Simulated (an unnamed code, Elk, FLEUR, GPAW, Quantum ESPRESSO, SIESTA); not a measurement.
**SiRu: 6 runs at one level of theory**

```
Ru Si
1.0
     2.91612    0.00000    0.00000
     0.00000    2.91612    0.00000
     0.00000    0.00000    2.91612
Ru Si
1 1
Direct
  0.00000 0.00000 0.00000
  0.50000 0.50000 0.50000
```

The cell comes from a database or a generator and needn't be the stable form of this composition.

Alike in all runs: task equation of state; functional LDA; k mesh 9 × 9 × 9; occupations fermi-dirac, width 0.05 eV; no spin polarisation; no spin-orbit coupling. LDA stands for any of its common fits.

```tsv
program and potentials	plane-wave cutoff (eV)	notes	equilibrium volume (Å³/atom)	bulk modulus (GPa)
Quantum ESPRESSO, GBRV 1.5 LDA	612	-	12.13	291.3
SIESTA, files PseudoDojo sr-lda-0.4.1-standard, DZP (energy shift 0.003 Ry; two zetas on semicore shells)	-	atomic basis	12.25	281.9
FLEUR, all-electron, FLAPW	-	-	12.12	291.2
Elk, all-electron APW+lo, large basis	-	-	12.13	290.3
GPAW, the program's PAW data sets (release 1.2.1) made for this functional	600	-	12.17	288.6
unnamed code, all-electron LAPW, scalar-relativistic	-	-	12.13	290.7
```

The equilibrium volume spans 12.12 (FLEUR, all-electron, FLAPW) to 12.25 Å³/atom (SIESTA, files PseudoDojo sr-lda-0.4.1-standard, DZP (energy shift 0.003 Ry; two zetas on semicore shells)), with all-electron results at 12.12 to 12.13. The bulk modulus spans 281.9 (SIESTA, files PseudoDojo sr-lda-0.4.1-standard, DZP (energy shift 0.003 Ry; two zetas on semicore shells)) to 291.3 GPa (Quantum ESPRESSO, GBRV 1.5 LDA), with all-electron results at 290.3 to 291.2. Rows in atomic bases carry the error of their basis and grid, which can be large.

Differences between rows come from potentials, basis sets and numerical settings, since the functional is the same but for its coding. Runs on potential files found faulty are left out.

Wall-clock times with 2 atoms in the input: LDA equation of state in the unnamed code, 2.1 min on one thread. Each time covers all that its run computed. The hosts were shared, and the unnamed code was a development build. The version of Quantum ESPRESSO was 7.5.
